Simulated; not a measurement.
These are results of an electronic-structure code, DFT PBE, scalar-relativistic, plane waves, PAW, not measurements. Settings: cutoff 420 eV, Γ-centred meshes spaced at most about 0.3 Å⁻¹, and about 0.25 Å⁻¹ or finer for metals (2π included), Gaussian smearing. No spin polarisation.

These are static total energies at zero pressure.

Task: Order these relaxed structures of Be2B by energy, lowest first, with the energy over the lowest of them.
1.

```
CELL_PARAMETERS angstrom
2.28973 0.00000 0.00000
-1.14487 1.98297 0.00000
0.00000 0.00000 9.97197
ATOMIC_POSITIONS crystal
Be 0.33333 0.66667 0.90864
Be 0.66667 0.33333 0.09136
Be 0.00000 0.00000 0.27707
Be 0.00000 0.00000 0.72293
B 0.33333 0.66667 0.43549
B 0.66667 0.33333 0.56451
```

2.

```
CELL_PARAMETERS angstrom
0.00000 2.28464 2.28464
2.28464 0.00000 2.28464
2.28464 2.28464 0.00000
ATOMIC_POSITIONS crystal
Be 0.25000 0.25000 0.25000
Be 0.75000 0.75000 0.75000
B 0.00000 0.00000 0.00000
```

Result: 2 (0 meV/atom), 1 (408 meV/atom). Forms: cell 2 anti-fluorite type, Fm-3m; cell 1 P-3m1. Counting B atoms around Be (those within 1.25 times the shortest such distance or 1.15 times the sum of covalent radii, 1.27 where that leaves under three; a plus sign parts nearer from farther groups; the shortest distance is added where it exceeds 1.18 times the sum of covalent radii; a slash parts the counts of unlike sites): cell 2 has Be 4; cell 1 has Be 3/3+3 from 3.7 Å. Cell 1 holds B–B nets (shortest 1.84 Å); in cell 2 the shortest B–B distance is 3.23 Å. Origin: cell 1, invented; cell 2, reached from a cell as deposited in COD, among other starts. Shaken at random and relaxed again, cell 2 came back. Even the lowest of the cells shown lies +0.04 eV/atom against the elements.

Cells without such a test can be saddle points. Some candidate types were left out of the draw beforehand, so a known form may be missing.
